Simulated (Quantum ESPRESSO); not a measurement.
**LaMg: single point with PBE**

Crystal: LaMg.

```
La Mg
1.0
     3.96500    0.00000    0.00000
     0.00000    3.96500    0.00000
     0.00000    0.00000    3.96500
La Mg
1 1
Cartesian
  1.9825 1.9825 1.9825
  0.0000 0.0000 0.0000
```

```json
{"Program": "Quantum ESPRESSO 7.5", "Task": "single point", "Functional": "PBE", "Potentials or basis": "SSSP 1.3 efficiency PBE", "Cutoff": "748 eV", "Density cutoff": "5987 eV", "k mesh": "7 × 7 × 7", "Occupations": "fermi-dirac, width 0.05 eV", "Spin": "no spin polarisation"}
```

```json
{
  "Pressure": "0.3 GPa",
  "Band gap on the k mesh": "none (metal or under the smearing width)"
}
```

Levels at points of the mesh, in eV from the Fermi level:
```csv
k point,band 5,band 6,band 7,band 8,band 9,band 10
"(0.00, 0.00, 0.00)",-4.76,-0.52,-0.52,1.69,1.69,1.69
```

It took 82 s on 1 thread of Arm Neoverse V1, on a shared host, peak memory 0.66 GiB.

Spin-orbit coupling is left out, which matters for the levels of La.
